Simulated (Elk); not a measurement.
An Elk run on Sn with settings drawn from a wide range, so not all are converged; totals and levels move with the basis, and no second program has checked them. Method: Elk 11.2.3 with local patches, DFT, PBE, all-electron APW+lo, Dirac cores, scalar-relativistic bands. Elk's input is in atomic units.

Command: `OMP_NUM_THREADS=1 elk` The run took about 70 s on 1 thread of a shared machine.

```
tasks
  0
  110
  115
  10
  21

xctype
  20

rgkmax
  7.5

gmaxvr
  12

lmaxapw
  10

lmaxo
  8

lmaxi
  4

nrmtscf
  2

nempty
  4

epspot
  1e-07

epsengy
  0.0001

maxscl
  100

swidth
  0.008

stype
  3

lradstp
  2

mixtype
  1

hmaxvr
  4

nxlo
  1

tforce
  .true.

lorbcnd
  .true.

sppath
  './'

avec
  -3.27899100069 3.78975877082 4.08680524156
  3.27899100069 -3.78975877082 4.08680524156
  3.27899100069 3.78975877082 -4.08680524156

atoms
  1
  'Sn.in'
  1
  0.000000000000 0.000000000000 0.000000000000   0.000 0.000 0.000

ngridk
  7 7 7

wplot
  120 100 1
  -0.55 0.3

plot1d
  9 30
  0.0000000000 0.0000000000 0.0000000000
  0.5000000000 0.5000000000 -0.5000000000
  0.4109357672 0.5890642328 -0.4109357672
  -0.4109357672 0.4109357672 0.4109357672
  0.0000000000 0.0000000000 0.0000000000
  0.4649786141 -0.4649786141 0.4649786141
  0.5350213859 0.4649786141 -0.4649786141
  0.5000000000 0.5000000000 -0.5000000000
  0.0000000000 0.0000000000 0.0000000000
```

Muffin-tin radii in the species files: Sn 2.34 bohr.

The cell is the one relaxed in the Materials Project (mp-1056308), not relaxed further here; entries there can be hypothetical. The listed cell was then made from it by scaling, straining or moving an atom.

No spin–orbit coupling, which matters for the heavy atoms here.

Question: What does the run give?

Answer: It converged; total energy -6179.0770 Ha, charge error 0.0003 e; sphere charges Sn 47.40 e; gap none; Sn core levels 1s 28991.5, 2s 4371.9, 2p1/2 4083.4, 2p3/2 3852.7, 3s 840.2, 3p1/2 723.1, 3p3/2 680.9, 3d3/2 473.9, 3d5/2 465.2, 4s 129.5 eV below the Fermi level; 20 SCF iterations.
